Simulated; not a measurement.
Write the native input for the program that does the following.

| Item | Value |
| --- | --- |
| Task | band structure |
| Functional | r2SCAN |
| Potentials or basis | all-electron LAPW, scalar-relativistic |
| Cutoff | 254 eV (chosen from the basis error) |
| Basis error allowed | 0.002 eV/atom |
| k mesh | 7 × 7 × 4 |
| Occupations | fermi-dirac, width 0.05 eV |
| Spin | no spin polarisation |

The system is InAs.

```
In As
1.0
     4.31140    0.00000    0.00000
    -2.15570    3.73378    0.00000
     0.00000    0.00000    7.08879
In As
2 2
Direct
  0.33333 0.66667 0.00059
  0.66667 0.33333 0.50059
  0.33333 0.66667 0.37491
  0.66667 0.33333 0.87491
```

Measurements of this composition are mostly on another form, of space group No. 216.

One way to write it, as run:

input.yaml

```yaml
crystal:
  lattice:
    - [4.3113997005, 0.0, 0.0]
    - [-2.1556998503, 3.7337816665, 0.0]
    - [0.0, 0.0, 7.08878558]
  atoms:
    - { symbol: In, position: [0.3333333333, 0.6666666667, 0.00058814] }
    - { symbol: In, position: [0.6666666667, 0.3333333333, 0.50058814] }
    - { symbol: As, position: [0.3333333333, 0.6666666667, 0.37491186] }
    - { symbol: As, position: [0.6666666667, 0.3333333333, 0.87491186] }
kpoints:
  mp_grid: { grid: [7, 7, 4] }
  band_path:
    path:
      - [0.0, 0.0, 0.0]
      - [0.5, 0.0, 0.0]
      - [0.3333333333, 0.3333333333, 0.0]
      - [0.0, 0.0, 0.0]
      - [0.0, 0.0, 0.5]
      - [0.5, 0.0, 0.5]
      - [0.3333333333, 0.3333333333, 0.5]
      - [0.0, 0.0, 0.5]
    npoints: 10
scf:
  occupations: { method: fermi_dirac, width: 0.05 }
hamiltonian:
  xc: r2scan
  pseudopotentials: { kind: all_electron, lapw: { basis_error: 0.002 } }
output:
  forces: true
  stress: true
  eigenvalues: true
```

Potentials or basis: all-electron LAPW, scalar-relativistic.

Run with:

```bash
$ dft run input.yaml --threads 2 --pin off --max-ram 8192MiB --backend cpu --events-out ev --progress --plain --runs-dir out
```

It gave:

```yaml
Pressure: 0.0 GPa
Largest_force: 0.003 eV/Å
Band_gap_on_the_k_mesh: 0.13 eV, direct
Band_gap_along_the_path: 0.13 eV, direct
```

Caveat: spin-orbit coupling is left out, which moves the levels of the heavy elements.

Wall time 21 s on 2 threads of Intel(R) Xeon(R) 6975P-C (Granite Rapids), with other jobs on the host, peak memory 0.62 GiB.
